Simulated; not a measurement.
## Structures of VH$_{2}$: which is lowest?

Plane-wave DFT with scalar-relativistic PAW potentials, cutoff 420 eV, Γ-centred meshes chosen by cell and gap, Gaussian smearing with energies taken to zero width. Every cell was relaxed (cell and atoms) in a run of its own, within the symmetry of its start. Functional: PBE.

Relaxed structures (starts from databases or built by putting these elements on another compound's sites):
A. P4_2/mnm, 6 atoms in the computed cell, a = 3.953 Å, c = 2.776 Å; sites (symmetry × multiplicity) V m.mm × 2, H m.2m × 4; start: built
B. P6_3/mmc, 6 atoms in the computed cell, a = 2.597 Å, c = 11.301 Å; sites (symmetry × multiplicity) V -6m2 × 2, H 3m. × 4; start: built
C. Fm-3m, 3 atoms in the computed cell, a = 4.210 Å; sites (symmetry × multiplicity) V m-3m × 4, H -43m × 8; start: database
D. I4_1/amd, 6 atoms in the computed cell, a = 3.557 Å, c = 7.832 Å; sites (symmetry × multiplicity) V -4m2 × 4, H 2mm. × 8; start: built

Question: Rank them by energy. Could pressure change the order?

Answer:
| structure | group | E − E(lowest) (meV/atom) | V (Å³/atom) | gap on mesh (eV) |
| --- | --- | --- | --- | --- |
| C | Fm-3m | 0.0 | 6.22 | 0.00 |
| A | P4_2/mnm | 243 | 7.23 | 0.00 |
| D | I4_1/amd | 304 | 8.26 | 0.00 |
| B | P6_3/mmc | 313 | 11.00 | 0.00 |

C is lowest, 243 meV/atom under A. The lowest is also the densest of these, so pressure wouldn't bring one of the others in at first order. Other structures may lie lower than all of these, and vibrations aren't counted.

Time and hardware: 4 timed runs behind this (PBE cell relaxation; inputs of 3 to 6 atoms) needed 11 to 66 s of wall time each, on one thread of Arm Neoverse V1. Launch command: `dft run input.yaml --threads 1 --pin off --max-ram 2560MiB --backend cpu --events-out ev --progress --plain --runs-dir out`. The hosts were shared, so the times are rough. The program was a development build.
